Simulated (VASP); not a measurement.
**ZrS: single point with PBE**

ZrS:

```xyz
2
Lattice="0.0000 2.6029 2.6029 2.6029 0.0000 2.6029 2.6029 2.6029 0.0000" Properties=species:S:1:pos:R:3 pbc="T T T"
Zr    0.0000    0.0000    0.0000
S     2.6029    2.6029    2.6029
```

The cell isn't the ideal one: volume scaled by 0.975.

```json
{
 "Program": "VASP 6.6.1",
 "Task": "single point",
 "Functional": "PBE",
 "Potentials or basis": "VASP PAW PBE potentials, release 64 (Zr_sv, S)",
 "Cutoff": "520 eV",
 "k mesh": "9 × 9 × 9",
 "Occupations": "fermi-dirac, width 0.03 eV",
 "Spin": "no spin polarisation",
 "Dipole correction": "no",
 "Further INCAR settings": "ALGO = Normal; EDIFF = 1e-07; NBANDS = 16"
}
```

```json
{"Pressure": "1.7 GPa", "Band gap on the k mesh": "none (metal or under the smearing width)"}
```

Levels at points of the mesh, in eV from the Fermi level:
```
           k point  band 6  band 7  band 8  band 9  band 10  band 11  band 12  band 13
(0.00, 0.00, 0.00)   -3.52   -3.52   -3.52   -1.35    -1.35    -1.35    -0.66    -0.66
```

It took 31 s on 1 thread of AMD EPYC 7R43 64-Core Processor (Zen 3), with other jobs on the host, peak memory 0.12 GiB.
